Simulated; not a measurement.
Crystal: Hf2H2Pd.

```
Hf Pd H
1.0
    -1.62045    1.62045    6.03092
     1.62045   -1.62045    6.03092
     1.62045    1.62045   -6.03092
Hf Pd H
2 1 2
Direct
  0.35863 0.35863 0.00000
  0.64136 0.64136 0.00000
  0.00000 0.00000 0.00000
  0.25000 0.75000 0.50000
  0.75000 0.25000 0.50000
```

The cell comes from a database or a generator and needn't be the stable form of this composition.

Base run:

| Item | Value |
| --- | --- |
| Program | unnamed code |
| Functional | r2SCAN |
| Potentials or basis | built-in PAW |
| Cutoff | 500 eV (not typed: the program's choice for these potentials) |
| k mesh | 11 × 11 × 11 |
| Occupations | fermi-dirac, width 0.05 eV |
| Spin | no spin polarisation |
| Hubbard terms | Hf d U = 3 eV, Pd d U = 3 eV |

Its results: band gap on the k mesh none (metal or under the smearing width); pressure 2.2 GPa; largest force 0.264 eV/Å.

Question: The run is repeated on the same cell with these changes: hubbard terms from Hf d U = 3 eV, Pd d U = 3 eV to Hf d U = 4 eV, Pd d U = 4 eV. What comes out?

Answer: Band gap on the k mesh none (metal or under the smearing width); pressure 3.9 GPa; largest force 0.312 eV/Å.

Caveats: spin-orbit coupling is left out, which moves the levels of the heavy elements; U without spin polarisation on a metal has little footing; the PAW data sets come from PBE, with cores solved anew for the run's functional, which leaves a small shift of forces and pressure; the U is typed as a test and isn't derived for this compound.

Timing: of two timed runs behind this (r2SCAN+U band structure; inputs of 5 atoms), the shorter needed 79 s of wall time and the longer 93 s, on 2 threads of Arm Neoverse N1. Launch command: `dft run input.yaml --threads 2 --pin off --max-ram 5632MiB --backend cpu --events-out ev --progress --plain --runs-dir out`. The hosts were shared, and the program was a development build.
